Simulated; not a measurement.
The system is Sn.

```xyz
1
Lattice="-2.0292 2.0292 1.6608 2.0292 -2.0292 1.6608 2.0292 2.0292 -1.6608" Properties=species:S:1:pos:R:3 pbc="T T T"
Sn    0.0000    0.0000    0.0000
```

This isn't the form of Sn at room conditions, which is tetragonal (white tin).

Base run:

- Program: an electronic-structure code
- Functional: LDA
- Potentials or basis: all-electron LAPW, scalar-relativistic
- Cutoff: 167 eV (chosen from the basis error)
- Basis error allowed: 0.001 eV/atom
- k mesh: 10 × 10 × 10
- Occupations: fermi-dirac, width 0.05 eV
- Spin: no spin polarisation

Its results: pressure -3.2 GPa.

Question: The run is repeated on the same cell with these changes: functional from LDA to r2SCAN. What comes out?

Answer: Pressure -0.5 GPa.

Time and hardware: of two timed runs behind this, the shorter needed 6.8 s of wall time and the longer 10 s, on one thread of AMD EPYC 7R43 (Zen 3). The hosts were shared, and the program was a development build.
